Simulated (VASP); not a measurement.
# Transport in the constant relaxation-time approximation for 6 compounds in the zincblende structure

PBE, Boltzmann transport, constant relaxation time, VASP 6.6.1. Variation: as recommended. Cutoff, mesh and other numerical settings are chosen for each system.

| System | Electron mobility at 300 K (cm²/(V s)) | Hole mobility at 300 K (cm²/(V s)) | Electrons less holes for that mobility (10^18 cm⁻³) | Holes less electrons for that mobility (10^18 cm⁻³) |
|---|---|---|---|---|
| BN | 59 | 29 | 1.00 | 1.00 |
| AlN | 52 | 13 | 10.00 | 10.00 |
| SiC | 82 | 31 | 1.00 | 1.00 |
| InP | 289 | 42 | 1.00 | 1.00 |
| ZnS | 115 | 24 | 1.00 | 1.00 |
| CdS | 120 | 21 | 10.00 | 10.00 |

Limits: Conductivity, mobility and heat conductivity scale with the typed relaxation time, here the same at all temperatures, so the change of scattering with temperature is missing; convergence in the dense mesh isn't shown: a finer one can change the values by tens of percent, and electrons in a sharp valley severalfold; spin-orbit coupling is left out, which matters most with heavy elements.

## Input for AlN

INCAR:
```
SYSTEM = AlN
PREC = Accurate
ENCUT = 520
EDIFF = 1E-8
LREAL = .FALSE.
LASPH = .TRUE.
LWAVE = .FALSE.
LCHARG = .FALSE.
ALGO = Normal
NELM = 100
ISMEAR = 0
SIGMA = 0.01
EFERMI = MIDGAP
GGA = PE
ELPH_MODE = TRANSPORT
ELPH_SCATTERING_APPROX = CRTA
TRANSPORT_RELAXATION_TIME = 1E-14
ELPH_ISMEAR = -24
ELPH_SELFEN_TEMPS = 300 500 700 900
ELPH_SELFEN_CARRIER_DEN = -1e21 -1e20 -1e19 1e19 1e20 1e21
TRANSPORT_NEDOS = 2001
ELPH_FERMI_NEDOS = 2001
KPAR = 4
```

KPOINTS:
```
k-points
0
Gamma
  8 8 8
```

KPOINTS_ELPH:
```
Automatic mesh
0
Gamma
  63 63 63
  0 0 0
```

POSCAR:
```
AlN
1.0
    0.0000000000      2.1839935596      2.1839935596
    2.1839935596      0.0000000000      2.1839935596
    2.1839935596      2.1839935596      0.0000000000
Al N
1 1
Direct
    0.0000000000      0.0000000000      0.0000000000
    0.2500000000      0.2500000000      0.2500000000
```

Commands:
```
cat potpaw_PBE.64/Al/POTCAR potpaw_PBE.64/N/POTCAR > POTCAR
mpirun -np 4 vasp_std > vasp.out
```

Run times: 6 timed runs behind this (inputs of 2 atoms) took 36 s to 2.4 min of wall time each (median 97 s), on 4 MPI ranks of various AMD EPYC and Intel Xeon processors. The hosts were shared with other jobs.
